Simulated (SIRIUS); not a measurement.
# AlBW (Cmcm) in SIRIUS: reference runs

Reference runs on AlBW: the cell as given.

Program: SIRIUS 7.12.0. These are calculated values, not measurements. Logs are shortened: lines on timing, memory, paths and dates and some standing lists are left out, and cuts for length are marked. The log counts tension as positive stress, the text compression.

## 1. Starting point

It takes space group Cmcm (No. 63, orthorhombic). Conventional cell: a = 3.206 Å, b = 13.917 Å, c = 3.104 Å, α = 90.00°, β = 90.00°, γ = 90.00°. Around W (site symmetry m2m) lie 6 B at 2.36 Å and 4 Al at 2.70 Å. Al (site symmetry m2m) has 1 B at 2.30 Å and 4 Al at 2.63 Å as nearest neighbours. Around B (site symmetry m2m) lie 2 B at 1.83 Å.

The cell comes from a database or a generator and needn't be the stable form of this composition.

## 2. Single point, PBE

File sirius.json:

```json
{
  "control": {
    "processing_unit": "cpu",
    "std_evp_solver_name": "lapack",
    "gen_evp_solver_name": "lapack",
    "verbosity": 2,
    "print_forces": true,
    "ortho_rf": true,
    "use_second_variation": true,
    "rmt_max": 3.0,
    "num_bands_to_print": 24,
    "save_wf": true
  },
  "parameters": {
    "electronic_structure_method": "full_potential_lapwlo",
    "xc_functionals": ["XC_GGA_X_PBE", "XC_GGA_C_PBE"],
    "core_relativity": "dirac",
    "valence_relativity": "iora",
    "num_fv_states": 57,
    "smearing": "fermi_dirac",
    "smearing_width": 0.0018374661,
    "pw_cutoff": 20,
    "gk_cutoff": 3.92,
    "lmax_apw": 11,
    "lmax_rho": 8,
    "lmax_pot": 8,
    "num_mag_dims": 0,
    "auto_rmt": 0,
    "ngridk": [9, 9, 9],
    "shiftk": [0, 0, 0],
    "num_dft_iter": 80,
    "energy_tol": 1e-07,
    "density_tol": 1e-05,
    "use_symmetry": true
  },
  "settings": {"tol_ne": 1e-10},
  "iterative_solver": {"type": "exact"},
  "mixer": {"type": "anderson", "beta": 0.5, "max_history": 8},
  "unit_cell": {
    "lattice_vectors": [[3.0291938825, -13.1500367677, 0.0], [3.0291938825, 13.1500367677, 0.0], [0.0, 0.0, 5.8665512914]],
    "atom_types": ["Al", "B", "W"],
    "atom_files": {"Al": "Al.json", "B": "B.json", "W": "W.json"},
    "atoms": {
      "Al": [[0.30013847, 0.69986153, 0.75], [0.69986153, 0.30013847, 0.25]],
      "B": [[0.46548471, 0.53451529, 0.75], [0.53451529, 0.46548471, 0.25]],
      "W": [[0.90958175, 0.09041825, 0.25], [0.09041825, 0.90958175, 0.75]]
    }
  }
}
```

File Al.json:

```json
{
  "name": "aluminium",
  "symbol": "Al",
  "number": 13,
  "mass": 26.9815386,
  "rmin": 1e-06,
  "rmt": 2.18,
  "nrmt": 800,
  "rinf": 20.43,
  "core": "1s",
  "valence": [
    {"basis": [{"enu": 0.26, "dme": 0, "n": 0, "auto": 0}, {"enu": 0.26, "dme": 1, "n": 0, "auto": 0}]},
    {"l": 0, "n": 1, "basis": [{"enu": 0.3174, "dme": 0, "n": 0, "auto": 0}]},
    {"l": 1, "n": 2, "basis": [{"enu": 0.36, "dme": 0, "n": 0, "auto": 0}]},
    {"l": 2, "n": 3, "basis": [{"enu": 0.36, "dme": 0, "n": 0, "auto": 0}]},
    {"l": 3, "n": 4, "basis": [{"enu": 0.36, "dme": 0, "n": 0, "auto": 0}]}
  ],
  "lo": [
    {
      "l": 0,
      "basis": [{"enu": 0.3174, "dme": 0, "n": 0, "auto": 0}, {"enu": 0.3174, "dme": 1, "n": 0, "auto": 0}]
    },
    {
      "l": 0,
      "basis": [{"enu": -3.485, "dme": 0, "n": 2, "auto": 1}, {"enu": -3.485, "dme": 1, "n": 2, "auto": 1}]
    },
    {
      "l": 0,
      "basis": [{"enu": -3.485, "dme": 1, "n": 2, "auto": 1}, {"enu": 0.3174, "dme": 0, "n": 0, "auto": 0}]
    },
    {
      "l": 0,
      "basis": [{"enu": 0.3174, "dme": 0, "n": 0, "auto": 0}, {"enu": 3.6841, "dme": 0, "n": 0, "auto": 0}]
    },
    {"l": 1, "basis": [{"enu": 0.36, "dme": 0, "n": 0, "auto": 0}, {"enu": 0.36, "dme": 1, "n": 0, "auto": 0}]},
    {
      "l": 1,
      "basis": [{"enu": -2.0997, "dme": 0, "n": 2, "auto": 1}, {"enu": -2.0997, "dme": 1, "n": 2, "auto": 1}]
    },
    {
      "l": 1,
      "basis": [{"enu": -2.0997, "dme": 1, "n": 2, "auto": 1}, {"enu": 0.36, "dme": 0, "n": 0, "auto": 0}]
    },
    {"l": 1, "basis": [{"enu": 0.36, "dme": 0, "n": 0, "auto": 0}, {"enu": 4.2317, "dme": 0, "n": 0, "auto": 0}]},
    {"l": 2, "basis": [{"enu": 0.36, "dme": 0, "n": 0, "auto": 0}, {"enu": 0.36, "dme": 1, "n": 0, "auto": 0}]},
    {"l": 2, "basis": [{"enu": 0.36, "dme": 1, "n": 0, "auto": 0}, {"enu": 0.36, "dme": 2, "n": 0, "auto": 0}]},
    {"l": 2, "basis": [{"enu": 0.36, "dme": 0, "n": 0, "auto": 0}, {"enu": 3.6426, "dme": 0, "n": 0, "auto": 0}]},
    {"l": 3, "basis": [{"enu": 0.36, "dme": 0, "n": 0, "auto": 0}, {"enu": 0.36, "dme": 1, "n": 0, "auto": 0}]}
  ],
  "free_atom": [... radial grid and density of the free atom, the start of the SCF ...]
}
```

File B.json:

```json
{
  "name": "boron",
  "symbol": "B",
  "number": 5,
  "mass": 10.811,
  "rmin": 1e-06,
  "rmt": 1.66,
  "nrmt": 800,
  "rinf": 17.81,
  "core": "1s",
  "valence": [
    {"basis": [{"enu": 0.26, "dme": 0, "n": 0, "auto": 0}, {"enu": 0.26, "dme": 1, "n": 0, "auto": 0}]},
    {"l": 0, "n": 1, "basis": [{"enu": 0.3059, "dme": 0, "n": 0, "auto": 0}]},
    {"l": 1, "n": 2, "basis": [{"enu": 0.36, "dme": 0, "n": 0, "auto": 0}]},
    {"l": 2, "n": 3, "basis": [{"enu": 0.36, "dme": 0, "n": 0, "auto": 0}]},
    {"l": 3, "n": 4, "basis": [{"enu": 0.36, "dme": 0, "n": 0, "auto": 0}]}
  ],
  "lo": [
    {
      "l": 0,
      "basis": [{"enu": 0.3059, "dme": 0, "n": 0, "auto": 0}, {"enu": 0.3059, "dme": 1, "n": 0, "auto": 0}]
    },
    {
      "l": 0,
      "basis": [{"enu": 0.3059, "dme": 1, "n": 0, "auto": 0}, {"enu": 0.3059, "dme": 2, "n": 0, "auto": 0}]
    },
    {
      "l": 0,
      "basis": [{"enu": 0.3059, "dme": 0, "n": 0, "auto": 0}, {"enu": 4.6607, "dme": 0, "n": 0, "auto": 0}]
    },
    {"l": 1, "basis": [{"enu": 0.36, "dme": 0, "n": 0, "auto": 0}, {"enu": 0.36, "dme": 1, "n": 0, "auto": 0}]},
    {"l": 1, "basis": [{"enu": 0.36, "dme": 1, "n": 0, "auto": 0}, {"enu": 0.36, "dme": 2, "n": 0, "auto": 0}]},
    {"l": 1, "basis": [{"enu": 0.36, "dme": 0, "n": 0, "auto": 0}, {"enu": 5.368, "dme": 0, "n": 0, "auto": 0}]},
    {"l": 2, "basis": [{"enu": 0.36, "dme": 0, "n": 0, "auto": 0}, {"enu": 0.36, "dme": 1, "n": 0, "auto": 0}]},
    {"l": 2, "basis": [{"enu": 0.36, "dme": 1, "n": 0, "auto": 0}, {"enu": 0.36, "dme": 2, "n": 0, "auto": 0}]},
    {"l": 2, "basis": [{"enu": 0.36, "dme": 0, "n": 0, "auto": 0}, {"enu": 6.0212, "dme": 0, "n": 0, "auto": 0}]},
    {"l": 3, "basis": [{"enu": 0.36, "dme": 0, "n": 0, "auto": 0}, {"enu": 0.36, "dme": 1, "n": 0, "auto": 0}]}
  ],
  "free_atom": [... radial grid and density of the free atom, the start of the SCF ...]
}
```

File W.json:

```json
{
  "name": "tungsten",
  "symbol": "W",
  "number": 74,
  "mass": 183.84,
  "rmin": 1e-06,
[... 27 lines left out ...]
    },
    {
      "l": 1,
      "basis": [{"enu": -1.0574, "dme": 1, "n": 5, "auto": 1}, {"enu": 0.36, "dme": 0, "n": 0, "auto": 0}]
    },
    {"l": 1, "basis": [{"enu": 0.36, "dme": 0, "n": 0, "auto": 0}, {"enu": 3.2575, "dme": 0, "n": 0, "auto": 0}]},
    {"l": 2, "basis": [{"enu": 0.36, "dme": 0, "n": 0, "auto": 0}, {"enu": 0.36, "dme": 1, "n": 0, "auto": 0}]},
    {"l": 2, "basis": [{"enu": 0.36, "dme": 1, "n": 0, "auto": 0}, {"enu": 0.36, "dme": 2, "n": 0, "auto": 0}]},
    {"l": 2, "basis": [{"enu": 0.36, "dme": 0, "n": 0, "auto": 0}, {"enu": 2.8165, "dme": 0, "n": 0, "auto": 0}]},
    {"l": 3, "basis": [{"enu": 0.36, "dme": 0, "n": 0, "auto": 0}, {"enu": 0.36, "dme": 1, "n": 0, "auto": 0}]},
    {
      "l": 3,
      "basis": [{"enu": -0.7062, "dme": 0, "n": 4, "auto": 1}, {"enu": -0.7062, "dme": 1, "n": 4, "auto": 1}]
    },
    {
      "l": 3,
      "basis": [{"enu": -0.7062, "dme": 1, "n": 4, "auto": 1}, {"enu": 0.36, "dme": 0, "n": 0, "auto": 0}]
    },
    {"l": 3, "basis": [{"enu": 0.36, "dme": 0, "n": 0, "auto": 0}, {"enu": 4.0133, "dme": 0, "n": 0, "auto": 0}]},
    {"l": 4, "basis": [{"enu": 0.36, "dme": 0, "n": 0, "auto": 0}, {"enu": 0.36, "dme": 1, "n": 0, "auto": 0}]},
    {"l": 4, "basis": [{"enu": 0.36, "dme": 0, "n": 0, "auto": 0}, {"enu": 3.3834, "dme": 0, "n": 0, "auto": 0}]}
  ],
  "free_atom": [... radial grid and density of the free atom, the start of the SCF ...]
}
```

File sirius_start.json:

```json
{
  "control": {
    "processing_unit": "cpu",
    "std_evp_solver_name": "lapack",
    "gen_evp_solver_name": "lapack",
    "verbosity": 1,
    "print_forces": false,
    "ortho_rf": true,
    "use_second_variation": true,
    "rmt_max": 3.0,
    "num_bands_to_print": 24,
    "save_wf": false
  },
  "parameters": {
    "electronic_structure_method": "full_potential_lapwlo",
    "xc_functionals": ["XC_LDA_X", "XC_LDA_C_PW"],
    "core_relativity": "dirac",
    "valence_relativity": "iora",
    "num_fv_states": 57,
    "smearing": "fermi_dirac",
    "smearing_width": 0.0055123983,
    "pw_cutoff": 20,
    "gk_cutoff": 3.13,
    "lmax_apw": 11,
    "lmax_rho": 8,
    "lmax_pot": 8,
    "num_mag_dims": 0,
    "auto_rmt": 0,
    "ngridk": [4, 4, 4],
    "shiftk": [0, 0, 0],
    "num_dft_iter": 30,
    "energy_tol": 0.01,
    "density_tol": 0.05,
    "use_symmetry": true
  },
  "settings": {"tol_ne": 1e-10},
  "iterative_solver": {"type": "exact"},
  "mixer": {"type": "anderson", "beta": 0.5, "max_history": 8},
  "unit_cell": {
    "lattice_vectors": [[3.0291938825, -13.1500367677, 0.0], [3.0291938825, 13.1500367677, 0.0], [0.0, 0.0, 5.8665512914]],
    "atom_types": ["Al", "B", "W"],
    "atom_files": {"Al": "Al.json", "B": "B.json", "W": "W.json"},
    "atoms": {
      "Al": [[0.30013847, 0.69986153, 0.75], [0.69986153, 0.30013847, 0.25]],
      "B": [[0.46548471, 0.53451529, 0.75], [0.53451529, 0.46548471, 0.25]],
      "W": [[0.90958175, 0.09041825, 0.25], [0.09041825, 0.90958175, 0.75]]
    }
  }
}
```

Potentials or basis: all-electron FP-LAPW, apw+lo standard.

On the command line:

```
$ OMP_NUM_THREADS=1 sirius.scf --input=sirius_start.json --output=start.json
$ OMP_NUM_THREADS=1 sirius.scf --input=sirius.json --output=output.json --task=1
```

Standard output:

```text
[info] SIRIUS version : 7.12.0
[info] number of MPI ranks           : 1
[info] MPI grid                      : 1 1
[info] maximum number of OMP threads : 1
[fft] FFT context for density and potential
[fft] =====================================
[fft]   plane wave cutoff                     : 20
[fft]   grid size                             : 90 90 40   total : 324000
[fft]   grid limits                           : -44 45   -44 45   -19 20
[fft]   number of G-vectors within the cutoff : 63061
[fft]   number of G-shells                    : 8593
[fft] FFT context for coarse grid
[fft] =====================================
[fft]   plane wave cutoff                     : 7.84
[fft]   grid size                             : 36 36 18   total : 23328
[fft]   grid limits                           : -17 18   -17 18   -8 9
[fft]   number of G-vectors within the cutoff : 3817
[fft]   number of G-shells                    : 590
[unit cell] lattice vectors
[unit cell]   a1 :       3.0291938825    -13.1500367677      0.0000000000
[unit cell]   a2 :       3.0291938825     13.1500367677      0.0000000000
[unit cell]   a3 :       0.0000000000      0.0000000000      5.8665512914
[unit cell] reciprocal lattice vectors
[unit cell]   b1 :       1.0371051757     -0.2389037163      0.0000000000
[unit cell]   b2 :       1.0371051757      0.2389037163     -0.0000000000
[unit cell]   b3 :      -0.0000000000      0.0000000000      1.0710185584
[unit cell] unit cell volume :       467.37653654 [a.u.^3]
[unit cell] 1/sqrt(omega)    :         0.04625584
[unit cell] MT volume        :       259.18169551 (55.45%)
[unit cell] IT volume        :       208.19484103 (44.55%)
[unit cell] number of atom types : 3
[unit cell] type id : 0 symbol : Al mt_radius :   2.180000 num_atoms : 2
[unit cell] type id : 1 symbol :  B mt_radius :   1.660000 num_atoms : 2
[... 638 lines left out ...]
    atom class : 1, core leakage : 0.000181953
    atom class : 2, core leakage : 8.35592e-07
[find] Charges and magnetic moments
[find] --------------------------------------------------------------------------------
[find] atom      charge    core leakage
[find] --------------------------------------------------------------------------------
[find]    0   11.369786    0.000000e+00
[find]    1   11.369786    0.000000e+00
[find]    2    3.718940    1.819527e-04
[find]    3    3.718940    1.819527e-04
[find]    4   72.251628    8.355915e-07
[find]    5   72.251628    8.355915e-07
[find] total core leakage    : 3.65576681e-04
[find] interstitial charge   : 9.318920
[find] total charge          : 183.999628
[find] Energy
[find] --------------------------------------------------------------------------------
[find] valence_eval_sum               :     -67.09063198
[find] core_eval_sum                  :  -19998.91594868
[find] kinetic energy                 :   36964.55882005
[find] enuc                           :  -41075.69920887
[find] <rho|V^{XC}>                   :    -910.35585883
[find] <rho|E^{XC}>                   :    -696.44153870
[find] <mag|B^{XC}>                   :       0.00000000
[find] <rho|V^{H}>                    :  -56120.20954189
[find] smearing (-TS)                 :      -0.00036389
[find] SCF correction                 :       0.00009195
[find] Total energy                   :  -32867.68660652 (Ha),  -65735.37321304 (Ry)
[find] Free energy (E-TS)             :  -32867.68697041 (Ha),  -65735.37394082 (Ry)
[find] band gap (eV)                  :       0.00000000
[find] Efermi                         :       0.45865457
[ground_state]
[ground_state] ==== total Forces in Ha/bohr =====
[ground_state] atom:    0, force:       0.0000000      0.0016938      0.0000000
[ground_state] atom:    1, force:      -0.0000000     -0.0016938     -0.0000000
[ground_state] atom:    2, force:      -0.0000000     -0.0012651     -0.0000000
[ground_state] atom:    3, force:       0.0000000      0.0012651      0.0000000
[ground_state] atom:    4, force:      -0.0000000      0.0004060      0.0000000
[ground_state] atom:    5, force:       0.0000000     -0.0004060     -0.0000000
[ground_state] ==== contribution from density =====
[ground_state] atom:    0, force:       0.0000000      0.0107412      0.0000000
[ground_state] atom:    1, force:       0.0000000     -0.0107412      0.0000000
[ground_state] atom:    2, force:       0.0000000      0.0550446     -0.0000000
[ground_state] atom:    3, force:      -0.0000000     -0.0550446      0.0000000
[ground_state] atom:    4, force:       0.0000000      0.6511428      0.0000000
[ground_state] atom:    5, force:      -0.0000000     -0.6511428     -0.0000000
[ground_state] ==== contribution from Hartree potential =====
[ground_state] atom:    0, force:       0.0000000      0.0148004      0.0000000
[ground_state] atom:    1, force:      -0.0000000     -0.0148004      0.0000000
[ground_state] atom:    2, force:       0.0000000      0.0138842      0.0000000
[ground_state] atom:    3, force:       0.0000000     -0.0138842      0.0000000
[ground_state] atom:    4, force:       0.0000000     -0.5652247      0.0000000
[ground_state] atom:    5, force:       0.0000000      0.5652247      0.0000000
[ground_state] ==== contribution from IBS =====
[ground_state] atom:    0, force:       0.0000000     -0.0238478      0.0000000
[ground_state] atom:    1, force:       0.0000000      0.0238478     -0.0000000
[ground_state] atom:    2, force:      -0.0000000     -0.0701939     -0.0000000
[ground_state] atom:    3, force:       0.0000000      0.0701939      0.0000000
[ground_state] atom:    4, force:      -0.0000000     -0.0855120      0.0000000
[ground_state] atom:    5, force:       0.0000000      0.0855120     -0.0000000
```

It took 28 min on 1 thread of Arm Neoverse V1, shared host; peak memory 2 GiB.

Results:

```
Free energy                                       : -894375.3252 eV
Largest force                                     : 0.087 eV/Å
Band gap on the k mesh                            : none (metal or under the smearing width)
All electrons inside the program's atomic spheres : W 72.25; Al 11.37; B 3.72 (radii Al 2.18, B 1.66, W 2.52 bohr)
```

Forces in eV/Å, atoms in the order of the input:
```
W    0.000  0.021  0.000
W    0.000 -0.021  0.000
Al   0.000  0.087  0.000
Al   0.000 -0.087  0.000
B    0.000 -0.065  0.000
B    0.000  0.065  0.000
```

The run has no spin-orbit coupling, so splittings on W are missing.
